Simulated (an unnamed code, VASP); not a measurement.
# LiBr: VASP beside the unnamed code

```
CELL_PARAMETERS angstrom
4.22107 0.00000 0.00000
-2.11053 3.65555 0.00000
0.00000 0.00000 6.82457
ATOMIC_POSITIONS crystal
Br 0.33333 0.66667 0.99812
Br 0.66667 0.33333 0.49812
Li 0.33333 0.66667 0.37688
Li 0.66667 0.33333 0.87688
```

Change from the starting cell: volume scaled by 1.06.

Alike in both runs: task single point; functional PBE; k mesh 8 × 8 × 4; occupations fermi-dirac, width 0.05 eV; no spin polarisation.

|  | VASP | unnamed code |
| --- | --- | --- |
| version | VASP 6.6.1 | unnamed code |
| potentials or method | VASP PAW PBE potentials, release 64 (Br, Li_sv) | unnamed-code PAW |
| plane-wave cutoff (eV) | 520 | 420 |
| valence electrons in the cell | 20 | 20 |

|  | VASP | unnamed code | unnamed code less VASP |
| --- | --- | --- | --- |
| gap on the k mesh at the Fermi level (eV) | 4.86 | 4.86 | -0.005 |
| least direct gap on the mesh (eV) | 4.86 | 4.86 | -0.005 |

 A k mesh can miss the band edges.

How long it took:

|  | VASP | unnamed code |
| --- | --- | --- |
| wall time | not given | 2.2 s |
| run on | 1 core | 2 threads |
| processor | Intel Xeon Platinum 8488C (Sapphire Rapids) | Arm Neoverse V2 |
| launch command | `mpirun -np 1 vasp_std > vasp.out` | `dft run input.yaml --threads 2 --pin off --max-ram 5120MiB --backend cpu --events-out ev --progress --plain --runs-dir out` |

Each run was timed once on a host shared with other jobs, which can slow it. A time includes anything else that the run computed. The unnamed code was a development build.
